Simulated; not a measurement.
Cell and atoms are relaxed with the symmetry kept. Start:

```xyz
5
Lattice="3.8980 0.0000 0.0000 0.0000 3.8980 0.0000 0.0000 0.0000 3.8980" Properties=species:S:1:pos:R:3 pbc="T T T"
Mn    0.0000    1.9490    1.9490
Mn    1.9490    0.0000    1.9490
Mn    1.9490    1.9490    0.0000
Ga    0.0000    0.0000    0.0000
N     1.9490    1.9490    1.9490
```

All numbers below come from DFT r2SCAN, scalar-relativistic, plane waves, PAW.

Settings: cutoff 500 eV, Γ-centred mesh 10×10×10 on the computed 5-atom cell, Gaussian smearing of 0.10 eV; collinear spin from starting moments 3.15 3.15 3.15 -0.23 0 μB.

Problem. What does it relax to?

Solution. The volume goes up by 0.91 Å³/atom to 12.76 Å³/atom, and the energy falls by 10.1 meV/atom. The cell ends with a moment of 10.56 μB (only this magnetic start was tried). Final structure:
Space group Pm-3m (No. 221). a = 3.995 Å, b = 3.995 Å, c = 3.995 Å, α = 90.00°, β = 90.00°, γ = 90.00°
```tsv
atom	site	symmetry	x	y	z
Mn	3c	4/mm.m	0.0000	0.5000	0.5000
Ga	1a	m-3m	0.0000	0.0000	0.0000
N	1b	m-3m	0.5000	0.5000	0.5000
```

The state reached may not be the lowest one. The program reads another magnetic order as possibly lower. Moments started parallel, and an antiferromagnetic order may lie lower.

Run time: the r2SCAN cell relaxation behind this (5 atoms in its input) needed 4.7 min on one thread (processor not recorded). The program was a development build.
